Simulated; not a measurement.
# LiTiO2: a closer look at a trial structure, part 2 of 3

The task, for LiTiO2: see whether it has a gap, which orbitals make up the states near it and how charge is shared, tighten the relaxation, test it by its phonons and see how the gap depends on the functional.

DFT PBE, scalar-relativistic, plane waves, PAW. The steps go on from the part before.

## Step 4: Tight relaxation for the response runs, on the response runs' mesh and smearing

Input file input.yaml:

```yaml
crystal:
  lattice:
    - [-2.0341212687, 2.0341212687, 4.2507402784]
    - [2.0341212687, -2.0341212687, 4.2507402784]
    - [2.0341212687, 2.0341212687, -4.2507402784]
  atoms:
    - { symbol: Li, position: [0.25, 0.75, 0.5] }
    - { symbol: Li, position: [0.5, 0.5, 0.0] }
    - { symbol: Ti, position: [0.75, 0.25, 0.5] }
    - { symbol: Ti, position: [0.0, 0.0, 0.0] }
    - { symbol: O, position: [0.9986597595, 0.4986597595, 0.5] }
    - { symbol: O, position: [0.7513402405, 0.7513402405, 0.0] }
    - { symbol: O, position: [0.2486597595, 0.2486597595, 0.0] }
    - { symbol: O, position: [0.5013402405, 0.0013402405, 0.5] }
basis:
  ecutwfc: 420
kpoints:
  mp_grid: { grid: [14, 14, 14] }
hamiltonian:
  xc: pbe
scf:
  occupations: { method: fermi_dirac, width: 0.15 }
output:
  forces: true
  stress: true
  eigenvalues: true
relax:
  adjacent_minimum: "off"
  f_tol: 0.001
  max_steps: 60
  cell: { stress_tol: 0.01 }
```

Started as:

```
$ dft run input.yaml --threads 1 --pin off --max-ram 2560MiB --backend cpu --events-out ev --progress --plain --runs-dir out
```

The log of the run:

```text
Warning: RAYON_NUM_THREADS=1 ignored (pool sized by the plan → 1); use --threads N
band count auto-derived: 36 (N_el = 54.0; filled up to band 27; 35 by the electrons, moments and atoms)
[... 10 set-up lines as earlier in the session ...]
Crystal: 8 atoms, lattice volume = 70.352 Å³
Basis set: ecut = 420 eV, 1363 PW (Γ), exchange–correlation on 72×72×72 points (8 copies of the dense FFT grid, shifted against one another)
Bands: 36, of which v1, the nominal top of the filled ones, is band 27 counted from 1 (26 counted from 0)
[... 2 set-up lines as earlier in the session ...]
k-points: 244 of 2744
[... 10 set-up lines as earlier in the session ...]
SCF iter   1: F=—  HF=-7689.747232 eV  |F-HF|=—  |Δ(HF+E_count)|=         —  Δρ=3.67e-3  dr2=2.92e-3  ethr=1.77e-3  ⟨swp⟩=5.8  Hψ=35177  notcnv=0
preconditioner: auto → Kerker (q_TF=auto, 2.611 Å⁻¹)  [metal: Δε(μ)=0.008 eV  Ē_g=10.745 eV  σ=0.150 eV  W_gap=0.01  n_scr=14 (ndim 8)  ℏωp=25.8 eV  f_vac=0.000  D(μ)=2.58/eV (n_scr^D=14)]
SCF iter   2: F=—  HF=-7689.746747 eV  |F-HF|=—  |Δ(HF+E_count)|=   4.85e-4  Δρ=1.85e-3  dr2=7.89e-4  ethr=5.40e-6  ⟨swp⟩=1.1  Hψ=10814  notcnv=0
SCF iter   3: F=—  HF=-7689.746996 eV  |F-HF|=—  |Δ(HF+E_count)|=   2.49e-4  Δρ=2.89e-4  dr2=3.86e-5  ethr=1.46e-6  ⟨swp⟩=2.3  Hψ=15628  notcnv=0
SCF iter   4: F=—  HF=-7689.747260 eV  |F-HF|=—  |Δ(HF+E_count)|=   2.64e-4  Δρ=6.79e-5  dr2=4.34e-6  ethr=7.16e-8  ⟨swp⟩=2.0  Hψ=12086  notcnv=0
SCF iter   5: F=—  HF=-7689.747260 eV  |F-HF|=—  |Δ(HF+E_count)|=   4.53e-7  Δρ=2.30e-5  dr2=7.95e-7  ethr=8.03e-9  ⟨swp⟩=2.5  Hψ=14378  notcnv=0
SCF iter   6: F=-7689.747260 eV  HF=-7689.747260 eV  |F-HF|=4.60e-8  |Δ(HF+E_count)|=   1.54e-7  Δρ=9.42e-6  dr2=7.99e-8  ethr=1.85e-10  ⟨swp⟩=2.1  Hψ=28647  notcnv=0
SCF 1 converged in 6 iterations: F = -7689.747260 eV  dr2 = 7.99e-8
relax step   1: F+E_penalty+E_count = -7689.74726017 eV  Δ(F+E_penalty+E_count) = +0.000e0 eV  max|allowed force component| = 5.303e-2 eV/Å  Δτ_max = 0.0000 Å  P = +0.302 GPa  Ω = 70.352 Å³  (6 SCF iters, dr2 threshold 1.00e-7 eV, accepted)
Crystal: 8 atoms, lattice volume = 70.440 Å³
Initial density: handed on by an earlier stage of this run
Initial wavefunctions: those handed on with the density
iter 1 solved again at ethr=2.95e-8 eV; its pass at ethr=3.10e-3 eV (dr2=1.59e-5 eV) is discarded
SCF iter   1: F=—  HF=-7689.747264 eV  |F-HF|=—  |Δ(HF+E_count)|=         —  Δρ=2.33e-4  dr2=1.86e-5  ethr=2.95e-8  ⟨swp⟩=2.0  Hψ=36455  notcnv=0
preconditioner: auto → Kerker (q_TF=auto, 2.610 Å⁻¹)  [metal: Δε(μ)=0.001 eV  Ē_g=10.740 eV  σ=0.150 eV  W_gap=0.00  n_scr=14 (ndim 8)  ℏωp=25.8 eV  f_vac=0.000  D(μ)=2.57/eV (n_scr^D=14)]
SCF iter   2: F=—  HF=-7689.747508 eV  |F-HF|=—  |Δ(HF+E_count)|=   2.44e-4  Δρ=1.38e-4  dr2=7.62e-6  ethr=2.95e-8  ⟨swp⟩=2.1  Hψ=13290  notcnv=0
iter 3 did not close the SCF: its close was put off for the readings that it lacked (scf_convergence_deferred on its scf_iter line)
SCF iter   3: F=-7689.747508 eV  HF=-7689.747508 eV  |F-HF|=8.55e-8  |Δ(HF+E_count)|=   1.86e-7  Δρ=1.79e-5  dr2=2.23e-7  ethr=1.41e-8  ⟨swp⟩=2.8  Hψ=13679  notcnv=0
iter 4 did not close the SCF: its close was put off for the readings that it lacked (scf_convergence_deferred on its scf_iter line)
SCF iter   4: F=-7689.747508 eV  HF=-7689.747508 eV  |F-HF|=1.26e-8  |Δ(HF+E_count)|=   7.64e-9  Δρ=5.49e-6  dr2=2.75e-8  ethr=4.14e-10  ⟨swp⟩=2.6  Hψ=13699  notcnv=0
iter 5 did not close the SCF: its close was put off for the readings that it lacked (scf_convergence_deferred on its scf_iter line)
SCF iter   5: F=-7689.747508 eV  HF=-7689.747508 eV  |F-HF|=9.74e-10  |Δ(HF+E_count)|=   4.30e-9  Δρ=1.93e-6  dr2=3.67e-9  ethr=5.09e-11  ⟨swp⟩=2.0  Hψ=12066  notcnv=0
SCF iter   6: F=-7689.747508 eV  HF=-7689.747508 eV  |F-HF|=1.38e-10  |Δ(HF+E_count)|=  9.19e-11  Δρ=5.18e-7  dr2=3.15e-10  ethr=6.79e-12  ⟨swp⟩=1.0  Hψ=25046  notcnv=0
SCF 2 converged in 6 iterations: F = -7689.747508 eV  dr2 = 3.15e-10
relax step   2: F+E_penalty+E_count = -7689.74750782 eV  Δ(F+E_penalty+E_count) = -2.476e-4 eV  max|allowed force component| = 3.015e-2 eV/Å  Δτ_max = 0.0023 Å  P = +0.155 GPa  Ω = 70.440 Å³  energy of the carried Pulay correction = -3.634e-4 eV  (6 SCF iters, dr2 threshold 8.00e-7 eV, accepted)
Crystal: 8 atoms, lattice volume = 70.527 Å³
iter 1 solved again at ethr=4.87e-8 eV; its pass at ethr=3.10e-3 eV (dr2=2.63e-5 eV) is discarded
SCF iter   1: F=—  HF=-7689.747204 eV  |F-HF|=—  |Δ(HF+E_count)|=         —  Δρ=3.22e-4  dr2=3.64e-5  ethr=4.87e-8  ⟨swp⟩=2.5  Hψ=36149  notcnv=0
preconditioner: auto → Kerker (q_TF=auto, 2.610 Å⁻¹)  [metal: Δε(μ)=0.014 eV  Ē_g=10.740 eV  σ=0.150 eV  W_gap=0.02  n_scr=14 (ndim 8)  ℏωp=25.8 eV  f_vac=0.000  D(μ)=2.60/eV (n_scr^D=14)]
SCF iter   2: F=—  HF=-7689.747449 eV  |F-HF|=—  |Δ(HF+E_count)|=   2.45e-4  Δρ=1.91e-4  dr2=1.48e-5  ethr=4.87e-8  ⟨swp⟩=1.0  Hψ=8784  notcnv=0
SCF iter   3: F=—  HF=-7689.747447 eV  |F-HF|=—  |Δ(HF+E_count)|=   1.72e-6  Δρ=2.33e-5  dr2=3.43e-7  ethr=2.74e-8  ⟨swp⟩=2.8  Hψ=13674  notcnv=0
iter 4 did not close the SCF: its close was put off for the readings that it lacked (scf_convergence_deferred on its scf_iter line)
SCF iter   4: F=-7689.747447 eV  HF=-7689.747447 eV  |F-HF|=1.16e-8  |Δ(HF+E_count)|=   5.45e-9  Δρ=5.82e-6  dr2=2.87e-8  ethr=6.34e-10  ⟨swp⟩=2.0  Hψ=11559  notcnv=0
iter 5 did not close the SCF: its close was put off for the readings that it lacked (scf_convergence_deferred on its scf_iter line)
SCF iter   5: F=-7689.747447 eV  HF=-7689.747447 eV  |F-HF|=2.06e-9  |Δ(HF+E_count)|=   3.65e-9  Δρ=2.51e-6  dr2=5.68e-9  ethr=5.31e-11  ⟨swp⟩=2.0  Hψ=12756  notcnv=0
SCF iter   6: F=-7689.747447 eV  HF=-7689.747447 eV  |F-HF|=3.49e-10  |Δ(HF+E_count)|=  3.26e-10  Δρ=7.90e-7  dr2=6.84e-10  ethr=1.05e-11  ⟨swp⟩=1.0  Hψ=24842  notcnv=0
SCF 3 converged in 6 iterations: F = -7689.747447 eV  dr2 = 6.84e-10
relax step   3: F+E_penalty+E_count = -7689.74744708 eV  Δ(F+E_penalty+E_count) = +6.073e-5 eV  max|allowed force component| = 1.688e-3 eV/Å  Δτ_max = 0.0028 Å  P = +0.026 GPa  Ω = 70.527 Å³  energy of the carried Pulay correction = -7.255e-4 eV  (6 SCF iters, dr2 threshold 2.87e-7 eV, accepted)
[... 12 lines left out ...]
relax step   4: F+E_penalty+E_count = -7689.74739481 eV  Δ(F+E_penalty+E_count) = +5.228e-5 eV  max|allowed force component| = 8.231e-4 eV/Å  Δτ_max = 0.0002 Å  P = -0.019 GPa  Ω = 70.540 Å³  energy of the carried Pulay correction = -7.786e-4 eV  (6 SCF iters, dr2 threshold 2.84e-9 eV, accepted)
[... 11 lines left out ...]
relax step   5: F+E_penalty+E_count = -7689.74742302 eV  Δ(F+E_penalty+E_count) = -2.821e-5 eV  max|allowed force component| = 9.458e-6 eV/Å  Δτ_max = 0.0000 Å  P = +0.000 GPa  Ω = 70.533 Å³  energy of the carried Pulay correction = -7.508e-4 eV  (6 SCF iters, dr2 threshold 1.23e-9 eV, accepted)
[... 10 lines left out ...]
relax step   6: F+E_penalty+E_count = -7689.74820858 eV  Δ(F+E_penalty+E_count) = -7.856e-4 eV  max|allowed force component| = 3.312e-5 eV/Å  Δτ_max = 0.0000 Å  P = +0.019 GPa  Ω = 70.533 Å³  stress off target by 2.57e-2 GPa  SCF on the basis re-selected at this cell (its energy is not comparable with the rows above)  (7 SCF iters)
[... 11 lines left out ...]
relax step   7: F+E_penalty+E_count = -7689.74818173 eV  Δ(F+E_penalty+E_count) = +2.685e-5 eV  max|allowed force component| = 3.428e-6 eV/Å  Δτ_max = 0.0000 Å  P = +0.000 GPa  Ω = 70.540 Å³  energy of the carried Pulay correction = -2.742e-5 eV  (6 SCF iters, dr2 threshold 1.65e-9 eV, accepted)
iter 1 solved again at ethr=1.26e-8 eV; its pass at ethr=3.10e-3 eV (dr2=6.82e-6 eV) is discarded
SCF iter   1: F=—  HF=-7689.747975 eV  |F-HF|=—  |Δ(HF+E_count)|=         —  Δρ=5.83e-6  dr2=1.04e-8  ethr=1.26e-8  ⟨swp⟩=3.1  Hψ=54208  notcnv=0
SCF iter   2: F=—  HF=-7689.748222 eV  |F-HF|=—  |Δ(HF+E_count)|=   2.47e-4  Δρ=3.04e-6  dr2=2.88e-9  ethr=1.93e-11  ⟨swp⟩=3.0  Hψ=18781  notcnv=0
SCF iter   3: F=—  HF=-7689.748222 eV  |F-HF|=—  |Δ(HF+E_count)|=  9.70e-10  Δρ=1.99e-6  dr2=1.15e-9  ethr=5.34e-12  ⟨swp⟩=1.0  Hψ=8784  notcnv=0
SCF iter   4: F=—  HF=-7689.748222 eV  |F-HF|=—  |Δ(HF+E_count)|=  9.94e-10  Δρ=7.52e-7  dr2=1.54e-10  ethr=2.13e-12  ⟨swp⟩=2.0  Hψ=11533  notcnv=0
SCF iter   5: F=—  HF=-7689.748222 eV  |F-HF|=—  |Δ(HF+E_count)|=  2.05e-10  Δρ=3.57e-7  dr2=4.46e-11  ethr=1.00e-12  ⟨swp⟩=1.0  Hψ=8784  notcnv=0
SCF iter   6: F=—  HF=-7689.748222 eV  |F-HF|=—  |Δ(HF+E_count)|=  2.36e-11  Δρ=2.51e-7  dr2=2.09e-11  ethr=1.00e-12  ⟨swp⟩=1.0  Hψ=8784  notcnv=0
iter 7 did not close the SCF: its close was put off for the readings that it lacked (scf_convergence_deferred on its scf_iter line)
SCF iter   7: F=-7689.748222 eV  HF=-7689.748222 eV  |F-HF|=1.82e-12  |Δ(HF+E_count)|=  2.18e-11  Δρ=8.14e-8  dr2=2.10e-12  ethr=1.00e-12  ⟨swp⟩=1.0  Hψ=8784  notcnv=0
iter 8 did not close the SCF: its close was put off for the readings that it lacked (scf_convergence_deferred on its scf_iter line)
SCF iter   8: F=-7689.748222 eV  HF=-7689.748222 eV  |F-HF|=2.73e-12  |Δ(HF+E_count)|=  4.55e-12  Δρ=3.30e-8  dr2=4.16e-13  ethr=1.00e-12  ⟨swp⟩=1.0  Hψ=8784  notcnv=0
iter 9 did not close the SCF: its close was put off for the readings that it lacked (scf_convergence_deferred on its scf_iter line)
SCF iter   9: F=-7689.748222 eV  HF=-7689.748222 eV  |F-HF|=0.00e0  |Δ(HF+E_count)|=  9.09e-13  Δρ=3.60e-8  dr2=4.45e-13  ethr=1.00e-12  ⟨swp⟩=1.0  Hψ=8784  notcnv=0
iter 10 did not close the SCF: its close was put off for the readings that it lacked (scf_convergence_deferred on its scf_iter line)
SCF iter  10: F=-7689.748222 eV  HF=-7689.748222 eV  |F-HF|=0.00e0  |Δ(HF+E_count)|=  1.82e-12  Δρ=4.25e-9  dr2=6.36e-15  ethr=1.00e-12  ⟨swp⟩=1.0  Hψ=8784  notcnv=0
SCF iter  11: F=-7689.748222 eV  HF=-7689.748222 eV  |F-HF|=2.73e-12  |Δ(HF+E_count)|=    0.00e0  Δρ=3.85e-10  dr2=3.44e-17  ethr=1.00e-12  ⟨swp⟩=2.0  Hψ=21966  notcnv=0
SCF 8 converged in 11 iterations: F = -7689.748222 eV  dr2 = 3.44e-17
relax step   8: F+E_penalty+E_count = -7689.74822216 eV  Δ(F+E_penalty+E_count) = -4.043e-5 eV  max|allowed force component| = 6.563e-7 eV/Å  Δτ_max = 0.0000 Å  P = +0.001 GPa  Ω = 70.540 Å³  stress off target by 1.19e-3 GPa  SCF on the basis re-selected at this cell (its energy is not comparable with the rows above)  (11 SCF iters)
basis re-selected at this cell: Δ(F+E_penalty+E_count) = -4.043e-5 eV, ΔP = +0.000 GPa vs the last step (what re-selecting the basis moved, of the pressure what is left beyond the Pulay correction that the steps carried, after the strain that the cell walked since its last selection, with what the two solves' SCF thresholds leave and, on support functions, any second-order correction that the steps lacked; it is no measure of the basis error at this ecutwfc). This SCF's stress stands 1.19e-3 GPa from its target on what of the cell is left free (relax.cell.stress_tol is 1.00e-2 GPa) and its largest allowed force component is 6.56e-7 eV/Å (relax.f_tol is 1.00e-3 eV/Å): within both
SCF converged after 11 iterations
Free energy (F): -7689.748222 eV
Harris-Foulkes:  -7689.748222 eV  (|F-HF|=2.73e-12)
Internal energy: -7689.555132 eV  (E = F + TS)
E sigma→0 (E₀):  -7689.651677 eV
Entropy (-TS):   -0.193090 eV (-24.136 meV/atom)
Fermi energy:    12.270412 eV
--- Per-component energies (eV) ---
  E_band       = -462.120219
  E_kinetic    = 1297.841022
  E_local      = -3038.390588  (includes V_loc(G=0)·N_el)
  E_nonlocal   = 138.249219
  E_hartree    = 1151.546270
  E_xc         = -517.023201
  E_vxc        = -655.679866  (∫ρ·V_xc dr)
  E_paw        = -2768.164450  (= ΣΔE_a)
  E_vpaw       = -507.242715  (= ΣTr[D̂ρ^β])
  E_aug_tail   = 0.010170  (compensation charges beyond the density's cutoff)
  E_ewald      = -3953.623574
  E_smearing   = -0.193090  (= −TS)
  E_closure    = 0.000000  (closes the sum)
  Σ components = -7689.748222   (vs F -7689.748222, Δ=0.00e0)
--- Forces (eV/Å), atoms counted from 1 ---
  atom   1  Li    -0.00000000    -0.00000000    -0.00000000
  atom   2  Li     0.00000000     0.00000000     0.00000000
  atom   3  Ti    -0.00000000     0.00000000    -0.00000000
  atom   4  Ti     0.00000000     0.00000000     0.00000000
  atom   5  O     -0.00000000     0.00000000    -0.00000066
  atom   6  O      0.00000000     0.00000000     0.00000066
  atom   7  O     -0.00000000     0.00000000    -0.00000066
  atom   8  O      0.00000000     0.00000000     0.00000066
  max |Σ_I F_I| component: 1.19e-18 eV/Å
--- Stress (GPa, compression-positive) ---
        0.001194      -0.000000       0.000000
       -0.000000       0.001194       0.000000
        0.000000      -0.000000       0.000263
  P = ⅓ Tr σ = 0.0009 GPa (0.009 kbar)
--- Band table (eV; the first three rows and the last of 244) ---
  k-point 0: bands = ["-45.9280", "-45.8483", "-33.6372", "-33.6117", "-22.2901", "-22.2901", "-22.2883", "-22.1799", "-22.1799", "-21.9589", "-8.3783", "-7.4419", "-7.2217", "-7.2151", "5.1807", "5.9580", "5.9580", "6.0494", "6.0494", "6.6630", "6.8932", "7.6777", "7.6777", "8.6285", "8.6285", "8.6705", "11.3487", "12.1745", "12.1745", "12.8557", "13.3946", "13.3946", "13.8236", "14.3174", "14.3579", "15.3473"]
  k-point 1: bands = ["-45.9269", "-45.8493", "-33.6369", "-33.6120", "-22.2976", "-22.2958", "-22.2910", "-22.1839", "-22.1701", "-21.9582", "-8.3377", "-7.4214", "-7.2147", "-7.2074", "5.1998", "5.8185", "5.9064", "5.9983", "6.0929", "6.7161", "6.9461", "7.4874", "7.6177", "8.4301", "8.5215", "8.6137", "11.5339", "12.2079", "12.2288", "12.9461", "13.4141", "13.4303", "14.0332", "14.4195", "14.4839", "15.4017"]
  k-point 2: bands = ["-45.9237", "-45.8520", "-33.6358", "-33.6128", "-22.3189", "-22.3114", "-22.2935", "-22.1954", "-22.1471", "-21.9570", "-8.2205", "-7.3646", "-7.1945", "-7.1858", "5.2627", "5.5095", "5.6007", "6.0779", "6.1858", "6.7608", "6.9500", "7.0896", "7.5073", "7.9407", "8.2938", "8.4463", "11.9862", "12.3209", "12.3901", "13.1732", "13.4895", "13.5267", "14.5628", "14.5828", "14.9250", "15.5374"]
  k-point 243: bands = ["-45.8883", "-45.8883", "-33.6246", "-33.6246", "-22.3260", "-22.3260", "-22.1436", "-22.1436", "-22.1266", "-22.1266", "-7.7637", "-7.7637", "-7.3849", "-7.3849", "5.3284", "5.3284", "5.9568", "5.9568", "7.3976", "7.3976", "7.6145", "7.6145", "7.7926", "7.7926", "8.0202", "8.0202", "11.1950", "11.1950", "12.0615", "12.0615", "14.0200", "14.0200", "14.0264", "14.0264", "14.7377", "14.7377"]
--- Relaxed structure (6 steps of the walk, 6 accepted, 2 SCFs on fresh bases) ---
  F+E_penalty+E_count = -7689.74822216 eV   max|allowed force component| = 6.563e-7 eV/Å   (the final SCF, on the basis selected at the relaxed cell)
  cell:  # Å, volume = 70.5399 Å³
    - [-2.037111795234998, 2.037111795234998, 4.249573498173719]
    - [2.037111795234998, -2.037111795234998, 4.249573498173719]
    - [2.037111795234998, 2.037111795234998, -4.249573498173719]
  atoms:
    - { symbol: Li, position: [0.25, 0.75, 0.49999999999999994] }
    - { symbol: Li, position: [0.5, 0.5, 2.5357087218944316e-36] }
    - { symbol: Ti, position: [0.75, 0.25, 0.49999999999999994] }
    - { symbol: Ti, position: [-1.2005846447828832e-20, -1.2005846447828835e-20, 2.9728727800364328e-36] }
    - { symbol: O, position: [0.9980724280203459, 0.49807242802034596, 0.5] }
    - { symbol: O, position: [0.7519275719796543, 0.7519275719796543, 1.1565120375395066e-35] }
    - { symbol: O, position: [0.24807242802034585, 0.24807242802034585, 1.781653785219791e-36] }
    - { symbol: O, position: [0.5019275719796542, 0.0019275719796542302, 0.49999999999999994] }
```

It took 3.9 min on 1 thread of AMD EPYC 7R32 (Zen 2), shared host; peak memory 0.76 GiB.

Step by step:

```csv
step,E - E(step 1) (eV/cell),largest force component (eV/Å),pressure (GPa),volume (Å³)
1,0.0000,0.0530,0.30,70.35
2,-0.0002,0.0302,0.16,70.44
3,-0.0002,0.0017,0.03,70.53
4,-0.0001,0.0008,-0.02,70.54
5,-0.0002,0.0000,0.00,70.53
6,-0.0009,0.0000,0.02,70.53
7,-0.0009,0.0000,0.00,70.54
8,-0.0010,0.0000,0.00,70.54
```

Step 1 is the start. Steps 6, 8 each repeat the geometry before them on a plane-wave basis chosen anew, so the energy can jump there without any move.

Lengths and angles in the start's conventional setting:

|  | before | after | change |
| --- | --- | --- | --- |
| a (Å) | 4.068 | 4.074 | +0.1 % |
| b (Å) | 4.068 | 4.074 | +0.1 % |
| c (Å) | 8.501 | 8.499 | 0.0 % |
| volume (Å³/atom) | 8.79 | 8.82 | +0.3 % |
| shortest distance (Å) | 2.034 | 2.037 | +0.1 % |
| space group (0.01 Å) | I4_1/amd | I4_1/amd | same |

The run keeps the 16 symmetry operations of the start, so it could not have lowered the symmetry.

## Step 5: Linear response at Γ

Input file input.yaml:

```yaml
crystal:
  lattice:
    - [-2.0371117952, 2.0371117952, 4.2495734982]
    - [2.0371117952, -2.0371117952, 4.2495734982]
    - [2.0371117952, 2.0371117952, -4.2495734982]
  atoms:
    - { symbol: Li, position: [0.25, 0.75, 0.5] }
    - { symbol: Li, position: [0.5, 0.5, 0.0] }
    - { symbol: Ti, position: [0.75, 0.25, 0.5] }
    - { symbol: Ti, position: [0.0, 0.0, 0.0] }
    - { symbol: O, position: [0.998072428, 0.498072428, 0.5] }
    - { symbol: O, position: [0.751927572, 0.751927572, 0.0] }
    - { symbol: O, position: [0.248072428, 0.248072428, 0.0] }
    - { symbol: O, position: [0.501927572, 0.001927572, 0.5] }
basis:
  ecutwfc: 420
kpoints:
  mp_grid: { grid: [14, 14, 14] }
hamiltonian:
  xc: pbe
scf:
  occupations: { method: fermi_dirac, width: 0.15 }
output:
  eigenvalues: true
phonons:
  method: dfpt
  eigenvectors: true
```

Started as:

```
$ dft run input.yaml --threads 1 --pin off --max-ram 2560MiB --backend cpu --events-out ev --progress --plain --runs-dir out
```

The log of the run:

```text
Warning: RAYON_NUM_THREADS=1 ignored (pool sized by the plan → 1); use --threads N
band count auto-derived: 36 (N_el = 54.0; filled up to band 27; 35 by the electrons, moments and atoms)
zone centre: on kpoints.mp_grid the ground state, and the responses unless they are solved on pairs of k-points, stand on 428 of the mesh's 2744 k-points, reduced under 4 symmetry operations, with k and −k counted as one. Each operation leaves every solved displacement unchanged or reverses it
[... 10 set-up lines as earlier in the session ...]
Crystal: 8 atoms, lattice volume = 70.540 Å³
Basis set: ecut = 420 eV, 1363 PW (Γ), exchange–correlation on 72×72×72 points (8 copies of the dense FFT grid, shifted against one another)
Bands: 36, of which v1, the nominal top of the filled ones, is band 27 counted from 1 (26 counted from 0)
[... 1 set-up line as earlier in the session ...]
k-points: 428 of 2744 (irreducible under 4 space group operations, time reversal used)
[... 10 set-up lines as earlier in the session ...]
SCF iter   1: F=—  HF=-7689.748480 eV  |F-HF|=—  |Δ(HF+E_count)|=         —  Δρ=3.68e-3  dr2=2.95e-3  ethr=1.77e-3  ⟨swp⟩=5.9  Hψ=61740  notcnv=0
preconditioner: auto → Kerker (q_TF=auto, 2.609 Å⁻¹)  [metal: Δε(μ)=0.013 eV  Ē_g=10.739 eV  σ=0.150 eV  W_gap=0.02  n_scr=14 (ndim 8)  ℏωp=25.8 eV  f_vac=0.000  D(μ)=2.63/eV (n_scr^D=14)]
SCF iter   2: F=—  HF=-7689.747962 eV  |F-HF|=—  |Δ(HF+E_count)|=   5.18e-4  Δρ=1.84e-3  dr2=7.85e-4  ethr=5.46e-6  ⟨swp⟩=1.1  Hψ=19014  notcnv=0
SCF iter   3: F=—  HF=-7689.748197 eV  |F-HF|=—  |Δ(HF+E_count)|=   2.35e-4  Δρ=2.85e-4  dr2=3.28e-5  ethr=1.45e-6  ⟨swp⟩=2.5  Hψ=27510  notcnv=0
SCF iter   4: F=—  HF=-7689.748218 eV  |F-HF|=—  |Δ(HF+E_count)|=   2.11e-5  Δρ=6.26e-5  dr2=3.31e-6  ethr=6.07e-8  ⟨swp⟩=2.1  Hψ=21473  notcnv=0
SCF iter   5: F=—  HF=-7689.748222 eV  |F-HF|=—  |Δ(HF+E_count)|=   4.09e-6  Δρ=2.13e-5  dr2=6.50e-7  ethr=6.14e-9  ⟨swp⟩=2.5  Hψ=24884  notcnv=0
SCF iter   6: F=—  HF=-7689.748222 eV  |F-HF|=—  |Δ(HF+E_count)|=   9.38e-8  Δρ=8.73e-6  dr2=7.28e-8  ethr=1.20e-9  ⟨swp⟩=2.0  Hψ=21100  notcnv=0
SCF iter   7: F=—  HF=-7689.748222 eV  |F-HF|=—  |Δ(HF+E_count)|=   1.11e-8  Δρ=3.24e-6  dr2=7.50e-9  ethr=1.35e-10  ⟨swp⟩=2.5  Hψ=22399  notcnv=0
SCF iter   8: F=—  HF=-7689.748222 eV  |F-HF|=—  |Δ(HF+E_count)|=   1.59e-9  Δρ=7.83e-7  dr2=3.67e-10  ethr=1.39e-11  ⟨swp⟩=2.0  Hψ=22863  notcnv=0
SCF iter   9: F=—  HF=-7689.748222 eV  |F-HF|=—  |Δ(HF+E_count)|=  1.77e-10  Δρ=1.69e-7  dr2=1.69e-11  ethr=1.00e-12  ⟨swp⟩=2.5  Hψ=24564  notcnv=0
SCF iter  10: F=-7689.748222 eV  HF=-7689.748222 eV  |F-HF|=0.00e0  |Δ(HF+E_count)|=  9.09e-12  Δρ=3.14e-8  dr2=4.87e-13  ethr=1.00e-12  ⟨swp⟩=4.7  Hψ=54389  notcnv=0
SCF 1 converged in 10 iterations: F = -7689.748222 eV  dr2 = 4.87e-13
DFPT response loops at Γ: preconditioner auto → Kerker (q_TF=auto, 2.609 Å⁻¹) (partly filled bands, converged f_vac=0.000); β = 1.00, the filter's whole step (`scf.mixing.beta` (0.50) is not read by the response loops under this deck's `scf.mixing.preconditioner`; to damp them name `kerker` or `kerker_dos`, under which they read `scf.mixing.beta`, and type it under 1.00, their step now; both keys bind the ground state too); Broyden in place of MSR1
the response loops of the zone centre start from zero, take more passes and end by a threshold: the memory limit or budget leaves too little room for the subspace of the ground state's own states beside the solves, or none could be made (phonons.method)
```

Run time: 35 min. Hardware: 1 thread of AMD EPYC 7R32 (Zen 2), shared host.

Time ran out before the run ended; nothing from it is used below.

[end of part 2 of 3]
